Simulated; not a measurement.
## Cr: the effect of fixed moment

Crystal: Cr.

```
CELL_PARAMETERS angstrom
2.71400 0.00000 0.00000
-1.35700 2.35039 0.00000
0.00000 0.00000 4.41000
ATOMIC_POSITIONS crystal
Cr 0.66667 0.33333 0.75000
Cr 0.33333 0.66667 0.25000
```

This isn't the form of Cr at room conditions, which is bcc.

Alike in all runs:

| Quantity | Value |
| --- | --- |
| Program | unnamed code |
| Task | single point |
| Functional | PBE |
| Potentials or basis | built-in PAW |
| Cutoff | 420 eV (not typed: the program's choice for these potentials) |
| k mesh | 9 × 9 × 5 |
| Occupations | fermi-dirac, width 0.05 eV |

Q: One run gave: energy over the lowest run 561.1 meV/atom; pressure 7.2 GPa. Which fixed moment did it use?
A. 6
B. 7.5
C. 1.5
D. 12
E. 3

A: A.

```tsv
fixed moment	spin	starting moments	energy over the lowest run (meV/atom)	pressure (GPa)
0	collinear spin, program default start	-	8.8	-27.6
1.5	collinear spin, ferromagnetic start	[0.75, 0.75] μB	0.0	-25.9
3	collinear spin, ferromagnetic start	[1.5, 1.5] μB	25.9	-20.2
4.5	collinear spin, ferromagnetic start	[2.25, 2.25] μB	176.5	-9.1
6	collinear spin, ferromagnetic start	[3.0, 3.0] μB	561.1	7.2
7.5	collinear spin, ferromagnetic start	[3.75, 3.75] μB	1074.9	27.2
9	collinear spin, ferromagnetic start	[4.5, 4.5] μB	1824.7	51.1
12	collinear spin, ferromagnetic start	[6.0, 6.0] μB	5663.5	105.7
```

Caveats: the total moment is fixed, so each spin has its own Fermi level; the thresholds are loose for stress; the pressure on the cell as given is tens of GPa (some runs).

Time and hardware: 8 timed runs behind this (PBE single point; inputs of 2 atoms) took 0.99 to 1.7 s of wall time each (median 1.2 s), on 2 threads of Arm Neoverse V2. Launch command: `dft run input.yaml --threads 2 --pin off --max-ram 5632MiB --backend cpu --events-out ev --progress --plain --runs-dir out`. The hosts were shared, so the times are rough. The program was a development build.
